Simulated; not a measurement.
Al2O3:

```xyz
10
Lattice="2.3988 1.3849 4.4627 -2.3988 1.3849 4.4627 0.0000 -2.7699 4.4627" Properties=species:S:1:pos:R:3 pbc="T T T"
Al    0.0000    0.0000    9.2806
Al    0.0000    0.0000    4.1075
Al    0.0000    0.0000    6.6941
Al    0.0000    0.0000    0.0000
O    -0.6910   -1.2973    5.4640
O    -1.4690   -0.0502    7.9241
O     0.7780   -1.2471    7.9241
O    -0.7780    1.2471    5.4640
O     1.4690    0.0502    5.4640
O     0.6910    1.2973    7.9241
```

Measurements of this composition are mostly on another form, of space group No. 167.

Base run:

- Program: an electronic-structure code
- Functional: r2SCAN
- Potentials or basis: built-in PAW
- Cutoff: 500 eV (not typed: the program's choice for these potentials)
- k mesh: 7 × 7 × 7
- Occupations: fermi-dirac, width 0.05 eV
- Spin: no spin polarisation

Its results: band gap on the k mesh 6.94 eV, indirect (least direct gap 6.95 eV); pressure 0.8 GPa; largest force 0.043 eV/Å.

Problem. The run is repeated on the same cell with these changes: functional from r2SCAN to PBEsol; cutoff from 500 eV (not typed: the program's choice for these potentials) to 420 eV (not typed: the program's choice for these potentials). What comes out?

Solution. Band gap on the k mesh 5.96 eV, indirect (least direct gap 5.98 eV); pressure 2.8 GPa; largest force 0.151 eV/Å.

r2SCAN gives the wider gap, since meta-GGAs in the generalised Kohn-Sham scheme recover part of the derivative discontinuity.

Caveats: the PAW data sets come from PBE, with cores solved anew for the run's functional, which leaves a small shift of forces and pressure.

Wall time of the runs with 10 atoms in the input: PBEsol band structure, 7.4 s on 4 threads of Arm Neoverse V1; r2SCAN band structure, 15 s on 4 threads of Arm Neoverse V2. Launch command: `dft run input.yaml --threads 4 --pin off --max-ram 11264MiB --backend cpu --events-out ev --progress --plain --runs-dir out`. The times give a sense of scale, and aren't a controlled comparison. The hosts were shared, and the program was a development build.
